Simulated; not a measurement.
Theory: DFT PBE, scalar-relativistic, plane waves, PAW. Cutoff 420 eV, Γ-centred meshes of about 0.25 Å⁻¹ or finer for metals and 0.3 Å⁻¹ for insulators (2π included), Gaussian smearing. No spin polarisation. Cell and atoms relax within the symmetry of the start, first on a coarse mesh.

One candidate of a structure search for KBr was a random cell (P6_3/mmc), with a guessed size:

Space group P6_3/mmc (No. 194). a = 4.503 Å, b = 4.503 Å, c = 8.231 Å, α = 90.00°, β = 90.00°, γ = 120.00°
| atom | site | symmetry | x | y | z |
| --- | --- | --- | --- | --- | --- |
| K | 2d | -6m2 | 0.6667 | 0.3333 | 0.2500 |
| Br | 2c | -6m2 | 0.3333 | 0.6667 | 0.2500 |

Problem. What does it relax into?

Solution. It goes from P6_3/mmc at 36.1 Å³/atom to P6_3/mmc at 46.3 Å³/atom. Conventional cell: a = 5.676 Å, c = 6.644 Å. K has 5 Br at 3.28–3.32 Å; Br is surrounded by 5 K at 3.28–3.32 Å.

```cif
data_structure
_symmetry_space_group_name_H-M 'P6_3/mmc'
_symmetry_Int_Tables_number 194
_cell_length_a 5.6756
_cell_length_b 5.6756
_cell_length_c 6.6440
_cell_angle_alpha 90.000
_cell_angle_beta 90.000
_cell_angle_gamma 120.000
_cell_volume 185.35
loop_
_atom_site_label
_atom_site_type_symbol
_atom_site_symmetry_multiplicity
_atom_site_Wyckoff_symbol
_atom_site_fract_x
_atom_site_fract_y
_atom_site_fract_z
_atom_site_occupancy
K1 K 2 d 0.66667 0.33333 0.25000 1
Br1 Br 2 c 0.33333 0.66667 0.25000 1
```

Problem. Compare it with the best structure found for KBr at this level.

Solution. It lies 41 meV/atom above the lowest cell, into which a cell as deposited in COD also relaxes. That cell is of the rock salt type. Space group Fm-3m (No. 225), cubic, a = 6.705 Å. K has 6 Br at 3.35 Å; around Br lie 6 K at 3.35 Å. Counting Br atoms around K (those within 1.25 times the shortest such distance or 1.15 times the sum of covalent radii), the guess's end has K 5 and the lowest cell has K 6. The lowest cell has 37.7 Å³/atom and a gap of 4.31 eV on its mesh, against a gap of 4.14 eV for the guess's end.

Kohn–Sham gaps at this level usually fall short of measured ones. The guess's end is held by its symmetry and can be a saddle point. Forms with larger cells weren't tried and may lie lower. Some types were kept out of the candidates beforehand, so the set may lack a known form.

Cost: 5 of the runs behind this (PBE cell relaxation; inputs of 2 to 4 atoms) took 2.3 to 11 s of wall time each (median 2.5 s), on one thread of Intel Xeon 6975P-C (Granite Rapids). Launch command: `dft run input.yaml --threads 1 --pin off --max-ram 2560MiB --backend cpu --events-out ev --progress --plain --runs-dir out`. The hosts were shared, and the program was a development build.
